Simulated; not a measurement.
Crystal: CuO.

```
Cu O
1.0
    -2.34185    1.71130    0.00000
     0.85003    0.00000   -5.05787
    -2.34185   -5.13390    0.00000
Cu O
4 4
Cartesian
  -1.1500 -0.8247 -0.0030
  -3.4919 -2.5360 -0.0030
  -3.0669 -0.8247 -2.5320
  -3.0669 -4.2473 -2.5320
  -1.6834 -0.2483 -3.7964
  -1.6834 -3.6709 -3.7964
  -2.1084 0.3103 -1.2675
  -2.2756 -3.3602 -1.2432
```

Base run:

- Program: an electronic-structure code
- Functional: r2SCAN
- Potentials or basis: built-in PAW
- Cutoff: 500 eV (not typed: the program's choice for these potentials)
- k mesh: 9 × 5 × 5
- Occupations: fermi-dirac, width 0.05 eV
- Spin: no spin polarisation

Its results: band gap on the k mesh none (metal or under the smearing width); pressure 1.9 GPa; largest force 2.584 eV/Å.

Problem. The run is repeated on the same cell with these changes: functional from r2SCAN to PBEsol; cutoff from 500 eV (not typed: the program's choice for these potentials) to 420 eV (not typed: the program's choice for these potentials); hubbard terms from none to Cu d U = 4.5 eV; hubbard projectors from none to ortho-atomic (the default). What comes out?

Solution. Band gap on the k mesh none (metal or under the smearing width); pressure 2.6 GPa; largest force 2.584 eV/Å.

Several settings changed at once, so the effect can't be laid on one alone.

Caveats: the run has no spin polarisation; the PAW data sets come from PBE, with cores solved anew for the run's functional, which leaves a small shift of forces and pressure; forces of over 1 eV/Å show positions far from the minimum, so gaps and moduli don't describe the material at rest; semilocal functionals often make such compounds metallic where correlation or magnetic order opens a gap, which also shifts bond lengths (some runs); U without spin polarisation on a metal has little footing (some runs).

Wall-clock times with 8 atoms in the input: PBEsol+U band structure, 56 s; r2SCAN band structure, 91 s. They ran on 4 threads of Arm Neoverse V1. Launch command: `dft run input.yaml --threads 4 --pin off --max-ram 11264MiB --backend cpu --events-out ev --progress --plain --runs-dir out`. The times give a sense of scale, and aren't a controlled comparison. The hosts were shared with other jobs. The program was a development build.
